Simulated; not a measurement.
TiAu:

```
CELL_PARAMETERS angstrom
4.61507 0.00000 0.00000
0.00000 2.95519 0.00000
0.00000 0.00000 4.94751
ATOMIC_POSITIONS crystal
Au 0.75000 0.50000 0.67589
Au 0.25000 0.50000 0.32411
Ti 0.75000 0.00000 0.17981
Ti 0.25000 0.00000 0.82019
```

The cell is a database's computed one.

| Property | Result |
| --- | --- |
| Program | unnamed code |
| Task | single point |
| Functional | PBEsol |
| Potentials or basis | built-in PAW |
| Cutoff | 420 eV (not typed: the program's choice for these potentials) |
| k mesh | 6 × 9 × 6 |
| Occupations | fermi-dirac, width 0.05 eV |
| Spin | no spin polarisation |

On this cell: pressure -5.9 GPa; largest force 0.330 eV/Å; band gap on the k mesh none (metal or under the smearing width).

The same run follows on a disturbed copy (atoms moved at random, drawn with an rms of 0.05 Å):

```
Au Ti
1.0
     4.61507    0.00000    0.00000
     0.00000    2.95519    0.00000
     0.00000    0.00000    4.94751
Au Ti
2 2
Direct
  0.76244 0.50760 0.68148
  0.25175 0.50227 0.32603
  0.74362 0.98405 0.18596
  0.25413 0.98724 0.82856
```

Question: What does the disturbed cell give?

Answer: The energy (extrapolated to zero smearing) moves by +5.8 meV/atom; pressure -5.7 GPa; largest force 0.498 eV/Å; band gap on the k mesh none (metal or under the smearing width).

Forces in eV/Å, atoms in the order of the input:
```
Au  -0.261 -0.194  0.115
Au  -0.041 -0.150  0.032
Ti   0.199  0.180  0.312
Ti   0.103  0.164 -0.459
```

Stress tensor (GPa, compression positive):
```
-4.60  0.11 -0.22
 0.11 -7.78 -0.12
-0.22 -0.12 -4.78
```

Caveats: the PAW data sets come from PBE, with cores solved anew for the run's functional, which leaves a small shift of forces and pressure.

Of two timed runs behind this (PBEsol single point; inputs of 4 atoms), the shorter took 6.6 s of wall time and the longer 21 s, on one thread of Intel Xeon at 2.3 GHz. Launch command: `dft run input.yaml --threads 1 --pin off --max-ram 3584MiB --backend cpu --events-out ev --progress --plain --runs-dir out`. The hosts were shared, so the times are rough. The program was a development build.
